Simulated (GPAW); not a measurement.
Runs of GPAW 26.7.0 on Au. It takes space group Fm-3m (No. 225, cubic). Conventional cell: a = 4.070 Å, b = 4.070 Å, c = 4.070 Å, α = 90.00°, β = 90.00°, γ = 90.00°. Around Au (site symmetry m-3m) lie 12 Au at 2.88 Å. 

```tsv
task	level	potentials or basis	cell	k mesh	cutoff (eV)	maxiter	optimizer	fmax	max steps	convergence	mesh quality	gap on the mesh (eV)	pressure (GPa)	relaxed volume (Å³/atom)
relaxation of cell and atoms	PBEsol+D3(BJ)	PAW data sets generated in the run's folder for this functional, pw	relaxed	11 × 11 × 11	600	150	BFGS	0.02 eV/Å	60	density=1e-05 forces=0.0001	not flagged	none	0.0	(a)
relaxation of cell and atoms	PBEsol+D3	PAW data sets generated in the run's folder for this functional, pw	relaxed	11 × 11 × 11	600	150	BFGS	0.02 eV/Å	60	density=1e-05 forces=0.0001	not flagged	none	-0.1	16.81
relaxation of cell and atoms	PBEsol+D4	PAW data sets generated in the run's folder for this functional, pw	relaxed	11 × 11 × 11	600	150	BFGS	0.02 eV/Å	60	density=1e-05 forces=0.0001	not flagged	none	0.2	16.94
relaxation of cell and atoms	PBEsol	PAW data sets generated in the run's folder for this functional, pw	relaxed	11 × 11 × 11	600	150	BFGS	0.02 eV/Å	60	density=1e-05 forces=0.0001	not flagged	none	0.0	17.28
relaxation of cell and atoms	PBEsol+D3(BJ)+ATM	PAW data sets generated in the run's folder for this functional, pw	relaxed	11 × 11 × 11	600	150	BFGS	0.02 eV/Å	60	density=1e-05 forces=0.0001	not flagged	none	0.1	-
single point	PBE0	GPAW PAW data sets (gpaw-data 1.2.1), pw	as given	5 × 5 × 5	450	60	-	-	-	-	coarse	none	-	-
```

Alike in all rows: no spin polarisation; smearing fermi-dirac 0.05 eV.

Problem. Estimate the missing entries.

Solution. (a) 16.72.

Caveats: some runs use coarse meshes; with this Au data set, volumes or pressures lay over 1.5 % or 2 GPa off other programs in two to four cells of ten (some runs); the real-space grid changes only in steps as the cell moves (some runs); pairwise dispersion overbinds metals, which lowers pressure and volume (some runs); the relaxation stopped at its first step, so nothing moved (some runs); the PAW data sets were made with another functional, which shifts forces and pressure a little (some runs).

A k mesh can miss the band edges, and the runs leave out spin-orbit coupling on Au.

A gap of «none» marks a metal or a gap under the smearing width.

Runs at the PBE level aren't shown here.

Run times: 6 timed runs behind this took 12 s to 11 min of wall time each (median 22 s), on one thread of AMD EPYC 9R14 (Zen 4) or Intel Xeon Platinum 8488C (Sapphire Rapids). For example: PBEsol+D3 cell relaxation, 18 s; PBEsol+D4 cell relaxation, 20 s; PBEsol+D3(BJ) cell relaxation, 25 s; PBEsol cell relaxation, 26 s; PBE0 single point, 11 min. Each time covers all that its run computed. The hosts were shared, so the times are rough.
